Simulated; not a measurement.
**Energy landscape near a AlRh structure**

Theory: DFT PBE, scalar-relativistic, plane waves, PAW.

Settings: cutoff 420 eV, Γ-centred mesh 14×14×14 on the computed 2-atom cell, Gaussian smearing of 0.10 eV; no spin polarisation.

Reference cell:

```xyz
2
Lattice="2.9773 0.0000 0.0000 0.0000 2.9773 0.0000 0.0000 0.0000 2.9773" Properties=species:S:1:pos:R:3 pbc="T T T"
Al    0.0000    0.0000    0.0000
Rh    1.4887    1.4887    1.4887
```

Each variant moves atoms of this cell by the vectors given, if any (Å), and then applies a symmetric strain (tensor components, Cartesian axes). The reference cell isn't relaxed at this level. Energies are per atom at zero smearing, counted from the reference cell. Pressure is positive in compression.

1. strain (xx yy zz yz xz xy, %) 3.92 3.92 3.92 0.00 0.00 0.00
2. strain (xx yy zz yz xz xy, %) -1.39 -1.39 -1.39 0.00 0.00 0.00
3. strain (xx yy zz yz xz xy, %) 0.20 0.20 0.20 0.00 0.00 0.00
4. strain (xx yy zz yz xz xy, %) -2.48 -2.48 -2.48 0.00 0.00 0.00
5. strain (xx yy zz yz xz xy, %) 1.50 1.50 1.50 0.00 0.00 0.00
6. strain (xx yy zz yz xz xy, %) -3.66 -3.66 -3.66 0.00 0.00 0.00
7. strain (xx yy zz yz xz xy, %) 4.47 4.47 4.47 0.00 0.00 0.00
8. strain (xx yy zz yz xz xy, %) 3.80 3.80 3.80 0.00 0.00 0.00
9. strain (xx yy zz yz xz xy, %) -3.61 -3.79 -4.45 0.07 -0.19 -1.00; moves: Al1 (-0.010, -0.001, -0.028); Rh2 (0.010, 0.001, 0.028)
10. strain (xx yy zz yz xz xy, %) 2.45 2.45 2.45 0.00 0.00 0.00
11. strain (xx yy zz yz xz xy, %) 0.02 0.02 0.02 0.00 0.00 0.00

The reference cell has pressure 4.88 GPa, largest force 0.000 eV/Å and gap none (metal).

```tsv
variant	ΔE (meV/atom)	P (GPa)	largest force (eV/Å)	gap on mesh (eV)	space group
1	59.7	-14.51	0.00	0	Pm-3m
2	32.7	14.88	0.00	0	Pm-3m
3	-2.1	3.57	0.00	0	Pm-3m
4	83.0	24.21	0.00	0	Pm-3m
5	-1.0	-3.90	0.00	0	Pm-3m
6	165.3	36.05	0.00	0	Pm-3m
7	?	?	?	?	?
8	55.1	-14.07	0.00	0	Pm-3m
9	?	?	?	?	?
10	?	?	?	?	?
11	-0.3	4.72	0.00	0	Pm-3m
```

**Question.** Give the withheld rows.

**Answer.**
```json
{"variant": "7", "ΔE (meV/atom)": "82.5", "P (GPa)": "-16.39", "largest force (eV/Å)": "0.00", "gap on mesh (eV)": "0", "space group": "Pm-3m"}
{"variant": "9", "ΔE (meV/atom)": "202.7", "P (GPa)": "39.71", "largest force (eV/Å)": "0.62", "gap on mesh (eV)": "0", "space group": "P1"}
{"variant": "10", "ΔE (meV/atom)": "14.4", "P (GPa)": "-8.54", "largest force (eV/Å)": "0.00", "gap on mesh (eV)": "0", "space group": "Pm-3m"}
```

Timing: 12 timed runs behind this (PBE single point; inputs of 2 atoms) took 1.8 to 32 s of wall time each (median 2.3 s), on one thread (processor not recorded). The program was a development build.
